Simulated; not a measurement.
EuO:

```
Eu O
1.0
     0.00000    2.57195    2.57195
     2.57195    0.00000    2.57195
     2.57195    2.57195    0.00000
Eu O
1 1
Direct
  0.00000 0.00000 0.00000
  0.50000 0.50000 0.50000
```

- Program: an electronic-structure code
- Task: relaxation of cell and atoms
- Functional: BLYP
- Dispersion: D4
- Potentials or basis: built-in PAW
- Cutoff: 420 eV (not typed: the program's choice for these potentials)
- k mesh: 9 × 9 × 9
- Occupations: fermi-dirac, width 0.05 eV
- Spin: collinear spin, ferromagnetic start
- Starting moments: [7.0, 0.0] μB

At the start: volume 17.01 Å³/atom.

**Question.** Where does the relaxation end?

**Answer.** It ends after 7 steps and the volume is 16.19 Å³/atom (-4.9 %); space group Fm-3m (No. 225, to 0.05 Å); moment 6.92 μB per cell.

The path:
```csv
step,energy change (eV),largest force (eV/Å),volume (Å³)
1,0.0000,0.0000,34.03
2,-0.0123,0.0000,31.03
3,-0.0271,0.0000,32.54
4,-0.0275,0.0000,32.44
5,-0.0232,0.0000,32.44
6,-0.0235,0.0000,32.37
7,-0.0232,0.0000,32.37
```

Final structure:
```cif
data_structure
_symmetry_space_group_name_H-M 'P 1'
_symmetry_Int_Tables_number 1
_cell_length_a 3.5773
_cell_length_b 3.5773
_cell_length_c 3.5773
_cell_angle_alpha 60.000
_cell_angle_beta 60.000
_cell_angle_gamma 60.000
_cell_volume 32.37
loop_
_atom_site_label
_atom_site_type_symbol
_atom_site_fract_x
_atom_site_fract_y
_atom_site_fract_z
_atom_site_occupancy
Eu1 Eu 0.00000 0.00000 0.00000 1
O1 O 0.50000 0.50000 0.50000 1
```

Caveat: the plane-wave basis is chosen anew once the cell has moved, so the energies of steps on either side of that aren't comparable; the pressure holds a Pulay correction of +0.6 GPa for the finite cutoff; a cell with one magnetic atom can't hold antiferromagnetic order, which such compounds often take; without U or exact exchange the f levels are misplaced, which can close gaps and shift moments and volumes; pairwise dispersion overbinds metals, which lowers pressure and volume; the PAW data sets come from PBE, with cores solved anew for the run's functional, which leaves a small shift of forces and pressure.

Timing: the BLYP+D4 cell relaxation behind this (2 atoms in its input) took 10 s of wall time on 2 threads of Intel Xeon Platinum 8488C (Sapphire Rapids), with a peak memory of 0.39 GiB. The command was `dft run input.yaml --threads 2 --pin off --max-ram 5632MiB --backend cpu --events-out ev --progress --plain --runs-dir out`. The host was shared, and the program was a development build.
